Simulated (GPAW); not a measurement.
# LuH2 in GPAW: convergence with k mesh

Input of the first run (k mesh 2 × 2 × 2); the others differ in this setting and in those tied to it:

run.py

```python
from ase.dft.bandgap import bandgap
from ase.io import read, write
from ase.units import GPa
from gpaw import GPAW, PW, setup_paths

setup_paths.insert(0, '.')

atoms = read('POSCAR')

calc = GPAW(mode=PW(800),
            xc='PBE',
            kpts={'size': (2, 2, 2), 'gamma': True},
            occupations={'name': 'fermi-dirac', 'width': 0.05},
            setups={'H': 'jth', 'Lu': 'jth'},
            nbands=-15,
            convergence={'density': 1e-05, 'energy': 1e-05},
            maxiter=100,
            txt='gpaw.txt')
atoms.calc = calc
energy = atoms.get_potential_energy()
forces = atoms.get_forces()
stress = atoms.get_stress()
calc.write('gs.gpw')
write('result.traj', atoms)
print(f'Energy: {energy:.6f} eV')
print('Forces (eV/A):')
print(forces.round(4))
print('Stress (GPa):', (stress / GPa).round(3))
print('Fermi level:', round(calc.get_fermi_level(), 4), 'eV')
print(f'Gap: {bandgap(calc)[0]:.4f} eV, direct: {bandgap(calc, direct=True)[0]:.4f} eV')
```

File POSCAR:

```
LuH2
1.0
    0.0000000000      2.5165000000      2.5165000000
    2.5165000000      0.0000000000      2.5165000000
    2.5165000000      2.5165000000      0.0000000000
Lu H
1 2
Direct
    0.0000000000      0.0000000000      0.0000000000
    0.7500000000      0.7500000000      0.7500000000
    0.2500000000      0.2500000000      0.2500000000
```

Potentials or basis: JTH PAW 2.0, PBE, pw.

Run with:

```console
$ OMP_NUM_THREADS=1 python run.py
```

Hardware: 1 thread of AMD EPYC 9R45 96-Core Processor (Zen 5), on a shared host.

| k mesh | energy less the tightest run, at zero smearing (meV/atom) | pressure (GPa) | SCF cycles | CPU time (s) | peak memory (GiB) |
| --- | --- | --- | --- | --- | --- |
| 2 × 2 × 2 | 58.40 | 5.50 | 18 | 5.2 | 0.17 |
| 3 × 3 × 3 | 22.46 | -0.25 | 18 | 5.7 | 0.17 |
| 4 × 4 × 4 | 12.45 | -0.79 | 19 | 8.3 | 0.17 |
| 5 × 5 × 5 | 15.80 | -0.34 | 17 | 8.6 | 0.18 |
| 6 × 6 × 6 | 1.54 | -0.52 | 17 | 12 | 0.18 |
| 7 × 7 × 7 | -4.45 | -0.60 | 17 | 14 | 0.18 |
| 8 × 8 × 8 | 3.96 | -0.50 | 17 | 18 | 0.19 |
| 10 × 10 × 10 | 0.89 | -0.55 | 17 | 28 | 0.21 |
| 12 × 12 × 12 | 0.00 | -0.56 | 17 | 40 | 0.24 |

Against the tightest run, the energy stays within 1 meV/atom from 10 × 10 × 10 on; the pressure stays within 0.1 GPa from 6 × 6 × 6 on. Meshes of other sizes hit other points, so gaps and Fermi surfaces needn't settle smoothly. The tightest run that finished is the yardstick and may itself not be fully converged.

Caveat, for the tightest run too: one-centre terms of the f shell are cut off; the program truncates these outside data sets. Spin-orbit coupling is left out, which matters for the levels of Lu.
